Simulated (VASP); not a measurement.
## TaP under changes of volume

One of the cells (16.071 Å³/atom); the others are scaled copies at fixed shape and fractional positions:

```
Ta P
1.0
    -1.67351    1.67351    5.73845
     1.67351   -1.67351    5.73845
     1.67351    1.67351   -5.73845
Ta P
2 2
Direct
  0.74958 0.74958 0.00000
  0.49958 0.99958 0.50000
  0.16642 0.16642 0.00000
  0.91642 0.41642 0.50000
```

The cell is a database's computed one.

* Program: VASP 6.6.1
* Functional: PBEsol
* Potentials or basis: VASP PAW PBE potentials, release 64 (Ta_pv, P)
* Cutoff: 520 eV
* k mesh: 11 × 11 × 11
* Occupations: fermi-dirac, width 0.05 eV
* Spin: no spin polarisation

| volume (Å³/atom) | energy over the lowest point (meV/atom) | pressure (GPa) | largest force (eV/Å) |
| --- | --- | --- | --- |
| 14.811 | 21.45 | 10.7 | 0.042 |
| 15.126 | ? | ? | ? |
| 15.441 | 0.00 | 0.5 | 0.023 |
| 16.071 | 14.66 | -7.7 | 0.007 |
| 16.386 | 33.31 | -11.2 | 0.000 |
| 16.702 | 58.47 | -14.4 | 0.006 |

What does the run at 15.126 Å³/atom give?

Energy over the lowest point 5.72 meV/atom; pressure 5.3 GPa; largest force 0.032 eV/Å.

Worked out: A Birch-Murnaghan fit of order 3 (a polynomial in V^(-2/3)) to the other rows has its minimum at 15.48 Å³/atom with B0 = V·E''(V) = 222 GPa and B' = 4.4 at fixed shape and positions, which overstates the stiffness. It gives 5.70 meV/atom at 15.126 Å³/atom, against the run's 5.72, and -dE/dV = 5.4 GPa, against 5.3.

Energies are extrapolated to zero smearing.

Caveats: the PAW data sets were made with another functional, which shifts forces and pressure a little.

Timing: 6 timed runs behind this (PBEsol equation of state; inputs of 4 atoms) took 2.5 to 2.9 min of wall time each (median 2.7 min), on one MPI rank of Intel Xeon 6975P-C (Granite Rapids). Launch command: `mpirun -np 1 vasp_std > vasp.out`. The hosts were shared, so the times are rough.
